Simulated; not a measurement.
# Si3NiP4: the cell at several levels of theory

One table from this session's results is given with a row withheld; the runs are named, their logs left out.

The runs shown are made with an electronic-structure code. PAW datasets, plane waves, zero pressure. Computed at 0 K without zero-point motion; spin polarisation is off.

### The cell

The symmetry is I-42m (No. 121, tetragonal); a = 5.168 Å, c = 10.348 Å in the conventional setting, 17.28 Å³ an atom. Around Si lie 4 P at 2.28 Å; around Si lie 4 P at 2.25 Å; around Ni lie 4 P at 2.15 Å; around P lie 1 Ni at 2.15 Å and 3 Si at 2.25–2.28 Å.

The structure in full:

Space group I-42m (No. 121). a = 5.168 Å, b = 5.168 Å, c = 10.348 Å, α = 90.00°, β = 90.00°, γ = 90.00°
| atom | site | symmetry | x | y | z |
| --- | --- | --- | --- | --- | --- |
| Si | 4d | -4.. | 0.5000 | 0.0000 | 0.2500 |
| Si | 2b | -42m | 0.5000 | 0.5000 | 0.0000 |
| Ni | 2a | -42m | 0.0000 | 0.0000 | 0.0000 |
| P | 8i | ..m | 0.2585 | 0.2585 | 0.3814 |

Set-up of the first run:

input.yaml reads:

```yaml
crystal:
  lattice:
    - [-2.5841953345, 2.5841953345, 5.1738359252]
    - [2.5841953345, -2.5841953345, 5.1738359252]
    - [2.5841953345, 2.5841953345, -5.1738359252]
  atoms:
    - { symbol: Si, position: [0.25, 0.75, 0.5] }
    - { symbol: Si, position: [0.5, 0.5, 0.0] }
    - { symbol: Si, position: [0.75, 0.25, 0.5] }
    - { symbol: Ni, position: [0.0, 0.0, 0.0] }
    - { symbol: P, position: [0.6398707, 0.6398707, 0.51699563] }
    - { symbol: P, position: [0.12287507, 0.12287507, 0.48300437] }
    - { symbol: P, position: [0.87712493, 0.3601293, 0.0] }
    - { symbol: P, position: [0.3601293, 0.87712493, 0.0] }
kpoints:
  mp_grid: { grid: [6, 6, 6] }
hamiltonian:
  xc: pbe
scf:
  occupations: { method: fermi_dirac, width: 0.02 }
relax:
  f_tol: 0.005
  cell: {}
```

Run with:

```console
$ dft run input.yaml --threads 4 --pin off --max-ram 7372MiB --backend cpu --events-out ev --progress --plain --runs-dir out
```

Steps of the session up to this table: Relaxation with PBE; Relaxing with r2SCAN; Relaxing with PBEsol; LDA: cell and atoms.

One of the session's tables, all rows but one given; the rest of the session is left out.

| level | a (Å) | c (Å) | volume (Å³/atom) |
| --- | --- | --- | --- |
| PBE | ? | ? | ? |
| r2SCAN | 5.170 | 10.368 | 17.318 |
| PBEsol | 5.162 | 10.352 | 17.237 |
| LDA | 5.129 | 10.289 | 16.919 |

Q: Estimate the row for PBE from the others.

The run gave: a (Å): 5.208; c (Å): 10.439; volume (Å³/atom): 17.699. In the column «a (Å)» it is the highest.

LDA gives the smallest cell and PBE the largest; they differ by 4.6 % in volume, a mean of 1.5 % in length.

Wall-clock times with 8 atoms in the input: LDA relaxation, 38 s; PBEsol relaxation, 38 s; PBE relaxation, 1.7 min; r2SCAN relaxation, 2.2 min. They ran on 4 threads of Intel Xeon at 2.5 GHz (Skylake/Cascade Lake). The times give a sense of scale, and aren't a controlled comparison. The hosts were shared, so the times are rough. The program was a development build.
